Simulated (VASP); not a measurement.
NbB2: electric field gradients with PBE+dDsC

The system is NbB2.

```xyz
3
Lattice="3.1266 0.0000 0.0000 -1.5633 2.7077 0.0000 0.0000 0.0000 3.3495" Properties=species:S:1:pos:R:3 pbc="T T T"
Nb    0.0000    0.0000    0.0000
B     1.5633    0.9026    1.6748
B     0.0000    1.8051    1.6748
```

The cell isn't the ideal one: volume scaled by 1.04.

| Quantity | Value |
| --- | --- |
| Program | VASP 6.6.1 |
| Task | electric field gradients |
| Functional | PBE |
| Dispersion | dDsC |
| Potentials or basis | VASP PAW PBE potentials, release 64 (Nb_sv, B_h) |
| Cutoff | 900 eV |
| k mesh | 10 × 10 × 8 |
| Occupations | gaussian, width 0.05 eV |
| Spin | collinear spin, ferromagnetic start |
| Starting moments | [0.5, 0.0, 0.0] μB |
| Further INCAR settings | ALGO = Normal; EDIFF = 1e-08 |

```json
{"Pressure": "-9.4 GPa", "Band gap on the k mesh": "none (metal or under the smearing width)", "Net moment": "0.00 μB per cell", "Valence electrons inside the program's atomic spheres": "Nb 10.71; B 0.58", "Hirshfeld charges": "Nb +0.45; B -0.22 e", "Dispersion energy per atom": "-0.213 eV"}
```

Stress tensor (GPa, compression positive):
```
-9.53  0.00  0.00
 0.00 -9.53  0.00
 0.00  0.00 -9.26
```

Levels at points of the mesh, in eV from the Fermi level:
Spin up:
```csv
k point,band 5,band 6,band 7,band 8,band 9,band 10,band 11,band 12,band 13
"(0.00, 0.00, 0.00)",-14.08,-4.14,-4.14,-4.10,-3.09,1.24,1.24,3.06,3.06
"(0.50, 0.00, 0.00)",-10.30,-9.71,-5.02,-4.26,-4.12,0.35,1.76,2.51,3.08
"(0.00, 0.00, 0.50)",-11.87,-8.40,-1.86,-1.86,-1.64,-1.64,-1.08,-1.08,0.62
"(0.50, 0.00, 0.50)",-11.12,-8.06,-6.04,-5.59,-3.36,2.07,2.86,3.50,4.88
```
Spin down:
```csv
k point,band 5,band 6,band 7,band 8,band 9,band 10,band 11,band 12,band 13
"(0.00, 0.00, 0.00)",-14.08,-4.14,-4.14,-4.10,-3.09,1.24,1.24,3.06,3.06
"(0.50, 0.00, 0.00)",-10.30,-9.71,-5.02,-4.26,-4.12,0.35,1.76,2.51,3.08
"(0.00, 0.00, 0.50)",-11.87,-8.40,-1.86,-1.86,-1.64,-1.64,-1.08,-1.08,0.62
"(0.50, 0.00, 0.50)",-11.12,-8.06,-6.04,-5.59,-3.36,2.07,2.86,3.50,4.88
```

Electric field gradients, principal values (V/Å²):
```csv
atom,Vxx,Vyy,Vzz
1 Nb,-21.739,-21.739,43.478
2 B,-0.915,-0.915,1.831
3 B,-0.915,-0.915,1.831
```

Wall time 2.9 min on 1 thread of Intel(R) Xeon(R) Platinum 8488C (Sapphire Rapids), on a shared host, peak memory 0.28 GiB.

Caveat: pairwise dispersion overbinds metals, which lowers pressure and volume.
